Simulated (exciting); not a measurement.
A run of exciting sodium:

run_exciting.py

```python
import subprocess
import xml.etree.ElementTree as ET
from ase.io import read
from ase.units import Bohr

atoms = read("HgS.xyz")
rmt = {'Hg': 2.3, 'S': 1.9}  # bohr
tasks = """
<groundstate do="fromscratch" ngridk="6 6 6" rgkmax="6.5" gmaxvr="14" lmaxapw="10" lmaxmat="10" lmaxvr="8" stype="Gaussian" swidth="0.00099958" nempty="46" ValenceRelativity="iora*" epsengy="1e-05" epspot="1e-05" maxscl="60" outputlevel="normal">
  <libxc exchange="XC_GGA_X_OPTB88_VDW" correlation="XC_GGA_C_PBE"/>
  <spin spinorb="true"/>
</groundstate>
<properties>
  <dos nwdos="300" winddos="-0.3 0.3" inttype="tetra" ngrdos="100" nsmdos="2" lmirep="true"/>
</properties>
"""

root = ET.Element("input")
ET.SubElement(root, "title").text = "HgS"
structure = ET.SubElement(root, "structure", speciespath="./", tshift="false")
crystal = ET.SubElement(structure, "crystal", scale="1.0")
for vector in atoms.cell / Bohr:
    ET.SubElement(crystal, "basevect").text = " ".join(f"{x:.12f}" for x in vector)
symbols = atoms.get_chemical_symbols()
for element in dict.fromkeys(symbols):
    species = ET.SubElement(structure, "species", speciesfile=element + ".xml", rmt=str(rmt[element]))
    for symbol, position in zip(symbols, atoms.get_scaled_positions(wrap=False)):
        if symbol == element:
            ET.SubElement(species, "atom", coord=" ".join(f"{x:.12f}" for x in position))
root.extend(ET.fromstring("<tasks>" + tasks + "</tasks>"))
ET.indent(root)
ET.ElementTree(root).write("input.xml")
subprocess.run(["exciting_smp"], check=True)
```

The input HgS.xyz:

```xyz
2
Lattice="0.0000000000 2.9258500000 2.9258500000 2.9258500000 0.0000000000 2.9258500000 2.9258500000 2.9258500000 0.0000000000" Properties=species:S:1:pos:R:3 pbc="T T T"
Hg     0.0000000000      0.0000000000      0.0000000000
S      4.3887750000      4.3887750000      4.3887750000
```

Potentials or basis: all-electron LAPW+lo, shipped species files, valence relativity iora*.

Command:

```console
$ OMP_NUM_THREADS=1 python run_exciting.py
```

Hardware: 1 thread of Arm Neoverse V1 (shared host).

Estimate the wall time of this run.

It took 3.2 min on 1 thread of Arm Neoverse V1, on a shared host, peak memory 0.18 GiB. Counts: scf iterations 15, plane waves 259.
